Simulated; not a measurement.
The system is CuO.

```
CELL_PARAMETERS angstrom
0.18960 -2.17229 -2.04314
-2.01972 0.10630 -1.95984
2.38320 2.28584 -4.38944
ATOMIC_POSITIONS crystal
Cu 0.45623 0.53069 0.48541
Cu 0.97428 0.98587 0.02436
O 0.80166 0.74472 0.73928
O 0.26782 0.23873 0.25095
```

The cell comes from a database or a generator and needn't be the stable form of this composition.

Base run:

- Program: an electronic-structure code
- Functional: r2SCAN
- Potentials or basis: built-in PAW
- Cutoff: 500 eV (not typed: the program's choice for these potentials)
- k mesh: 10 × 10 × 5
- Occupations: fermi-dirac, width 0.05 eV
- Spin: no spin polarisation

Its results: band gap on the k mesh none (metal or under the smearing width); pressure -10.8 GPa; largest force 1.654 eV/Å.

**Question.** The run is repeated on the same cell with these changes: functional from r2SCAN to PBE; potentials or basis from built-in PAW to PseudoDojo standard (PBE files); cutoff from 500 eV (not typed: the program's choice for these potentials) to 1252 eV. What comes out?

**Answer.** Band gap on the k mesh none (metal or under the smearing width); pressure -3.8 GPa; largest force 1.653 eV/Å.

Caveats: the run has no spin polarisation; semilocal functionals often make such compounds metallic where correlation or magnetic order opens a gap, which also shifts bond lengths; forces of over 1 eV/Å show positions far from the minimum, so gaps and moduli don't describe the material at rest; the PAW data sets come from PBE, with cores solved anew for the run's functional, which leaves a small shift of forces and pressure (some runs).

Time and hardware: of two timed runs behind this (inputs of 4 atoms), the shorter needed 93 s of wall time and the longer 95 s, on 2 threads of Arm Neoverse V1. Among them: PBE band structure, 93 s. Launch command: `dft run input.yaml --threads 2 --pin off --max-ram 5632MiB --backend cpu --events-out ev --progress --plain --runs-dir out`. The hosts were shared, and the program was a development build.
